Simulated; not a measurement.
**BiPO4: the band gap up the ladder of functionals**

The task here is to estimate one member of a computed series from the others.

The runs shown are made with an electronic-structure code. PAW datasets, plane waves. (Simulation; spin polarisation is off.)

## Starting point

The cell was relaxed beforehand with r2SCAN.

It is monoclinic, P2_1/m (No. 11); a = 4.740 Å, b = 7.202 Å, c = 4.741 Å, β = 95.1° in the conventional setting, 13.43 Å³ an atom. Bi has 6 O at 2.38–2.42 Å; P has 4 O at 1.53–1.55 Å; O has 1 P at 1.55 Å; O has 1 P at 1.53 Å.

Structure file:

Space group P2_1/m (No. 11). a = 4.740 Å, b = 7.202 Å, c = 4.741 Å, α = 90.00°, β = 95.07°, γ = 90.00°
```
atom  site  symmetry       x       y       z
  Bi    2e         m  0.8670  0.7500  0.8676
   P    2e         m  0.3409  0.7500  0.3419
   O    4f         1  0.1877  0.5828  0.1884
   O    2e         m  0.3405  0.2500  0.6915
   O    2e         m  0.3063  0.7500  0.6603
```

The first run:

File input.yaml:

```yaml
crystal:
  lattice:
    - [4.7406586411, 0.0, 0.0138554592]
    - [0.0, 7.2024897538, 0.0]
    - [-0.4325410356, 0.0, 4.7198872903]
  atoms:
    - { symbol: Bi, position: [0.8675702949, 0.25, 0.866992914] }
    - { symbol: Bi, position: [0.1324297051, 0.75, 0.133007086] }
    - { symbol: P, position: [0.34193334, 0.25, 0.3409229079] }
    - { symbol: P, position: [0.65806666, 0.75, 0.6590770921] }
    - { symbol: O, position: [0.1883907903, 0.4171642682, 0.1877461523] }
    - { symbol: O, position: [0.6915145342, 0.75, 0.3405024919] }
    - { symbol: O, position: [0.8116092097, 0.9171642682, 0.8122538477] }
    - { symbol: O, position: [0.8116092097, 0.5828357318, 0.8122538477] }
    - { symbol: O, position: [0.1883907903, 0.0828357318, 0.1877461523] }
    - { symbol: O, position: [0.3084854658, 0.25, 0.6594975081] }
    - { symbol: O, position: [0.6602852782, 0.25, 0.3063447475] }
    - { symbol: O, position: [0.3397147218, 0.75, 0.6936552525] }
kpoints:
  mp_grid: { grid: [6, 4, 6] }
  band_path:
    path:
      - [0.0, 0.0, 0.0]
      - [1.007114519911e-33, -0.5, 1.634133059652e-50]
      - [0.5, -0.5, -8.500940391378e-18]
      - [0.5, -3.474704597646e-49, -8.500940391378e-18]
      - [0.0, 0.0, 0.0]
      - [0.5, -1.042103131049e-33, -0.5]
      - [0.5, -0.5, -0.5]
      - [1.007114519911e-33, -0.5, 1.634133059652e-50]
      - [4.506075535255e-18, -0.5, -0.5]
      - [4.506075535255e-18, -1.042103131049e-33, -0.5]
      - [0.0, 0.0, 0.0]
    npoints: 10
hamiltonian:
  xc: pbe
scf:
  occupations: { method: fermi_dirac, width: 0.02 }
  n_extra_bands: 7
output:
  forces: true
  stress: true
  eigenvalues: true
```

Steps of the session up to this table: Band structure with PBE; r2SCAN at the same geometry; Single point with HSE06; PBE+SOC at the same geometry; Single point with PBE0.

One table of the session follows, with a row left open; its other results are not shown here.

| level | gap (eV) |
| --- | --- |
| PBE | 3.88 |
| r2SCAN | 4.36 |
| HSE06 | 5.14 |
| PBE+SOC | 3.24 |
| PBE0 | ? |

Q: Estimate the row for PBE0 from the others.

The run gave: gap (eV): 5.86. In the column «gap (eV)» it is the highest.

Meshes: PBE 6×4×6, r2SCAN 6×4×6, HSE06 4×2×4, PBE+SOC 6×4×6, PBE0 4×2×4

The gap runs from 3.24 eV (PBE+SOC) to 5.86 eV (PBE0). Against HSE06, PBE is short by 1.26 eV, at 75 % of it, and r2SCAN 85 %. PBE0 lies 0.72 eV above HSE06, which differs from it by screening the long-range exchange.

To keep in mind: Warnings in the runs' records: stress scf threshold loose, stress exchange threshold loose.

Time and hardware: 5 timed runs behind this (inputs of 12 atoms) took 6.3 to 69 s of wall time each (median 12 s), on one NVIDIA H100 GPU, with 2 threads of AMD EPYC 7R13 (Zen 3). Of these: r2SCAN single point, 6.3 s; PBE band structure, 11 s; HSE06 single point, 55 s; PBE0 single point, 69 s. Each time covers all that its run computed. The hosts were shared, and the program was a development build.
